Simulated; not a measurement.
## SiO2 (P4_2/mnm), random displacements

Theory: DFT PBE, scalar-relativistic, plane waves, PAW. Settings: plane waves to 420 eV, k-mesh 6×6×8 (Γ-centred), Gaussian smearing 0.05 eV. No spin polarisation. Energies are free energies at this smearing, counted from the undisturbed cell; pressure is positive in compression.

Reference structure (relaxed at this level; this rutile-type form isn't the usual structure):

```
CELL_PARAMETERS angstrom
4.23612 0.00000 0.00000
0.00000 4.23612 0.00000
0.00000 0.00000 2.69048
ATOMIC_POSITIONS crystal
Si 0.50000 0.50000 0.50000
Si 0.00000 0.00000 0.00000
O 0.69302 0.69302 0.00000
O 0.19302 0.80698 0.50000
O 0.30698 0.30698 0.00000
O 0.80698 0.19302 0.50000
```

The atoms are displaced (Å, in the unstrained cell):

| atom | ux | uy | uz |
| --- | --- | --- | --- |
| Si1 | -0.042 | -0.052 | -0.054 |
| Si2 | -0.004 | 0.071 | 0.051 |
| O3 | 0.075 | -0.072 | -0.062 |
| O4 | 0.029 | 0.008 | 0.002 |
| O5 | 0.011 | 0.059 | 0.013 |
| O6 | -0.068 | -0.013 | 0.050 |

Strain (Voigt, engineering shear): (0.0267, -0.0833, 0.0064, -0.0072, -0.0467, -0.0422).

**Question.** What are the energy change, the stress and the forces?

**Answer.** ΔE = 205.8 meV/atom; stress (xx, yy, zz, yz, xz, xy; compression positive) (1.69, 42.32, 18.25, 5.75, 13.43, 15.17) GPa; gap on the mesh 5.07 eV.
| atom | Fx (eV/Å) | Fy | Fz |
| --- | --- | --- | --- |
| Si1 | 3.07 | 3.32 | 2.28 |
| Si2 | -0.82 | -2.20 | -0.40 |
| O3 | -0.59 | 1.21 | 1.13 |
| O4 | -0.48 | 0.72 | 0.09 |
| O5 | -2.59 | -2.63 | -2.04 |
| O6 | 1.42 | -0.42 | -1.05 |

Cost: 1 run of about 0.51 core-minutes, on AMD EPYC 7571 (shared hosts).